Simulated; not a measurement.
input.yaml

```yaml
crystal:
  lattice:
    - [0.0, 3.6752946903, 3.6752946903]
    - [3.6752946903, 0.0, 3.6752946903]
    - [3.6752946903, 3.6752946903, 0.0]
  atoms:
    - { symbol: Na, position: [0.25, 0.25, 0.25] }
    - { symbol: Na, position: [0.75, 0.75, 0.75] }
    - { symbol: Te, position: [0.0, 0.0, 0.0] }
basis:
  ecutwfc: 500
kpoints:
  mp_grid: { grid: [6, 6, 6] }
hamiltonian:
  xc: r2scan
scf:
  occupations: { method: gaussian, width: 0.02 }
output:
  forces: true
  stress: true
  eigenvalues: true
```

Command:
```bash
dft run input.yaml --threads 1 --pin off --max-ram 2560MiB --backend cpu --events-out ev --progress --plain --runs-dir out
```

Method: DFT r2SCAN, scalar-relativistic, plane waves, PAW.

Abridged output:

```
Pseudopotentials: kind: paw
Pseudopotential: Na, paw, valence charge 9, recommended cutoff 500 eV (meta_gga)
Pseudopotential: Te, paw, valence charge 16, recommended cutoff 500 eV (meta_gga)
Functional definition: r2SCAN
Crystal: 3 atoms, lattice volume = 99.290 Å³
Basis set: ecut = 500 eV, 2565 PW (Γ), exchange–correlation on 160×160×160 points (64 copies of the dense FFT grid, shifted against one another)
Bands: 21, of which v1, the nominal top of the filled ones, is band 17 counted from 1 (16 counted from 0)
Symmetry: 48 space group operations
Space group: Fm-3m (ITA 225), of the structure as read, at distance tolerance 4.6e-5 Å
k-points: 16 of 216
Initial density: superposition of atomic densities (neutral atoms: chi_scale 0, normalization atom), corrected by the library's trained network
Initial wavefunctions: pseudopotential atomic-orbital guess
Functional: x = r2scan, c = r2scan; τ floored in thin density (d = 2e-4 eV/Å³)
SCF iter   1: F=—  HF=-9975.423289 eV  |F-HF|=—  |Δ(HF+E_count)|=         —  Δρ=5.98e-3  dr2=1.64e-2  dr2_τ=1.22e-3  ethr=1.77e-3  ⟨swp⟩=5.3  Hψ=1591  notcnv=0
SCF iter   2: F=—  HF=-9975.429272 eV  |F-HF|=—  |Δ(HF+E_count)|=   5.98e-3  Δρ=1.39e-3  dr2=1.20e-3  dr2_τ=3.78e-4  ethr=4.82e-5  ⟨swp⟩=2.9  Hψ=847  notcnv=0
SCF iter   3: F=—  HF=-9975.429799 eV  |F-HF|=—  |Δ(HF+E_count)|=   5.27e-4  Δρ=4.34e-4  dr2=9.35e-5  dr2_τ=1.40e-5  ethr=3.53e-6  ⟨swp⟩=2.0  Hψ=672  notcnv=0
SCF iter   4: F=—  HF=-9975.429899 eV  |F-HF|=—  |Δ(HF+E_count)|=   1.00e-4  Δρ=8.44e-5  dr2=6.28e-6  dr2_τ=3.21e-7  ethr=2.75e-7  ⟨swp⟩=2.1  Hψ=590  notcnv=0
SCF iter   5: F=—  HF=-9975.429901 eV  |F-HF|=—  |Δ(HF+E_count)|=   1.56e-6  Δρ=1.29e-5  dr2=2.36e-7  dr2_τ=7.86e-9  ethr=1.85e-8  ⟨swp⟩=2.0  Hψ=576  notcnv=0
SCF iter   6: F=-9975.429901 eV  HF=-9975.429901 eV  |F-HF|=1.56e-9  |Δ(HF+E_count)|=   1.28e-8  Δρ=1.74e-6  dr2=1.13e-9  dr2_τ=2.53e-10  ethr=2.94e-10  ⟨swp⟩=6.4  Hψ=1446  notcnv=0
SCF 1 converged in 6 iterations: F = -9975.429901 eV  dr2 = 1.13e-9
SCF converged after 6 iterations
Free energy (F): -9975.429901 eV
Harris-Foulkes:  -9975.429901 eV  (|F-HF|=1.56e-9)
Internal energy: -9975.429901 eV  (E = F + TS)
E sigma→0 (E₀):  -9975.429901 eV
Fermi energy:    3.663304 eV
--- Per-component energies (eV) ---
  E_band       = -794.194278
  E_kinetic    = 422.373526
  E_local      = -4377.436824  (includes V_loc(G=0)·N_el)
  E_nonlocal   = -77.991629
  E_hartree    = 1971.729488
  E_xc         = -189.046403
  E_vxc        = -222.515756  (∫ρ·V_xc dr)
  E_paw        = -5222.769746  (= ΣΔE_a)
  E_vpaw       = -498.786536  (= ΣTr[D̂ρ^β])
  E_aug_tail   = -0.000040  (compensation charges beyond the density's cutoff)
  E_vtau       = 16.703931  (kinetic-family band-sum trace: ∫τ·v_τ [+ j·A + Jᵃ·Aᵃ] dr)
  E_ewald      = -2502.520594
  E_core_change = 0.232321  (= ΣΔE_core)
  E_smearing   =  0.000000  (= −TS)
--- Forces (eV/Å), atoms counted from 1 ---
  atom   1  Na     0.00000000     0.00000000     0.00000000
  atom   2  Na     0.00000000     0.00000000     0.00000000
  atom   3  Te     0.00000000     0.00000000     0.00000000
--- Stress (GPa, compression-positive) ---
       -0.571538       0.000000       0.000000
        0.000000      -0.571538       0.000000
        0.000000       0.000000      -0.571538
  P = ⅓ Tr σ = -0.5715 GPa (-5.715 kbar)
--- Band table (eV; the first three rows and the last of 16) ---
  k-point 0: bands = ["-51.0144", "-51.0124", "-32.9179", "-32.9179", "-32.9179", "-32.9107", "-32.9107", "-21.4332", "-21.4332", "-21.4332", "-21.4172", "-21.4172", "-21.4172", "-7.0189", "2.3711", "2.3711", "2.3711", "4.9553", "8.6248", "8.6248", "8.6248"]
  k-point 1: bands = ["-51.0143", "-51.0125", "-32.9179", "-32.9179", "-32.9179", "-32.9107", "-32.9107", "-21.4326", "-21.4322", "-21.4322", "-21.4187", "-21.4183", "-21.4183", "-6.9654", "1.7654", "2.3212", "2.3212", "5.6508", "8.4473", "8.7795", "8.7795"]
  k-point 2: bands = ["-51.0139", "-51.0129", "-32.9178", "-32.9178", "-32.9178", "-32.9107", "-32.9107", "-21.4305", "-21.4294", "-21.4294", "-21.4223", "-21.4214", "-21.4214", "-6.8534", "0.9583", "2.2277", "2.2277", "6.3422", "8.5036", "8.5036", "8.5915"]
  k-point 15: bands = ["-51.0136", "-51.0132", "-32.9178", "-32.9178", "-32.9177", "-32.9107", "-32.9106", "-21.4399", "-21.4375", "-21.4313", "-21.4203", "-21.4144", "-21.4135", "-6.7210", "0.9946", "1.4840", "1.7029", "6.4403", "7.8555", "9.1929", "9.5762"]
```

Self-consistency was reached.

Time: 5.5 s on 1 thread of Arm Neoverse V1 (shared host), peak memory 0.61 GiB.